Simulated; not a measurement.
NbFeO$_{4}$: does the functional change the magnetic order?

```
CELL_PARAMETERS angstrom
4.63700 0.00000 0.00000
0.00000 5.60700 0.00000
-0.00523 0.00000 4.99200
ATOMIC_POSITIONS crystal
Nb 0.00000 0.81760 0.25000
Nb 0.00000 0.18240 0.75000
Fe 0.50000 0.33130 0.25000
Fe 0.50000 0.66870 0.75000
O 0.76700 0.88400 0.91900
O 0.23300 0.88400 0.58100
O 0.23300 0.11600 0.08100
O 0.76700 0.11600 0.41900
O 0.73800 0.61600 0.41800
O 0.26200 0.61600 0.08200
O 0.26200 0.38400 0.58200
O 0.73800 0.38400 0.91800
```

The same starts (parallel, antiparallel patterns that fit this cell, and no moments) were run with plane-wave PAW DFT (atoms fixed, collinear spin, no spin-orbit coupling; 5×4×5 Γ-centred mesh, fermi-dirac occupations of width 0.050 eV) at these levels: PBE, 420 eV; PBE with U_eff = 4.0 eV on Fe d (all-electron-ortho-atomic projectors), 420 eV; r2SCAN, 500 eV.

Q: How do order, exchange and moments depend on the level?

A: The runs give, at zero smearing:

```
  level               lowest state  mean moment on Fe (μB)  parallel less best compensated antiparallel (meV per Fe)  gain over no moments (meV per Fe)
    PBE  antiparallel, compensated                    3.63                                                       +62                               1080
PBE + U  antiparallel, compensated                    3.84                                                       +26                               2274
 r2SCAN  antiparallel, compensated                    3.84                                                       +21                               2065
```

Site moments are taken in small spheres that don't touch (radius about 0.4 of the atom's shortest bond), so those of the magnetic atoms read low. All levels favour antiparallel moments: the difference runs from +21 to +62 meV per Fe. The U weakens the coupling, as expected where exchange goes by hopping and scales with the inverse of the on-site repulsion. The moment grows from 3.63 μB under PBE to 3.84 μB under PBE + U.

The cell is that of a Crystallography Open Database entry, unchanged.

Caveats: only orders that fit this cell were tried, so the true order may need a larger cell or canted moments; atoms and cell are held at the entry's values; differences under about 5 meV per magnetic atom weren't tested against a denser mesh or another U, and are taken as unresolved; the U is a value in common use, not computed for this crystal; the state without moments isn't the paramagnet, so the last column is no ordering energy, and a U inflates it; the entry's cell stands up to +8 GPa off zero pressure at these levels.
